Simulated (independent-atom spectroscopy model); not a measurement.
Calculated for a thin film: kinematic factor at the mean atomic weight, Rutherford cross section in the laboratory frame with L'Ecuyer screening, area = atoms × cross section. Energy loss, isotope splitting and nuclear resonances are left out, resolution is ideal, and atoms about as light as the ion give no peak. Conditions: 2 MeV ⁴He ions, scattering angle 170°.

**Question.** Which composition gives this spectrum?

```csv
energy (keV),relative intensity
1617,34.8
1726,70.5
1781,100.0
```

In this model the signal per atom, relative to the largest, is 0.348 for the peak at 1617, 0.705 for the peak at 1726, 1.00 for the peak at 1781.

A. BaAg₂As₂
B. Ba₂Ag₂As
C. BaAgAs
D. Ba₂Ag₂As₃

**Answer.** C. Assignments: 1617 As, 1726 Ag, 1781 Ba. Intensity over signal per atom gives As 34.8/0.348 ≈ 100, Ag 70.5/0.705 ≈ 100, Ba 100.0/1.00 ≈ 100, in the ratio 1 : 1 : 1.
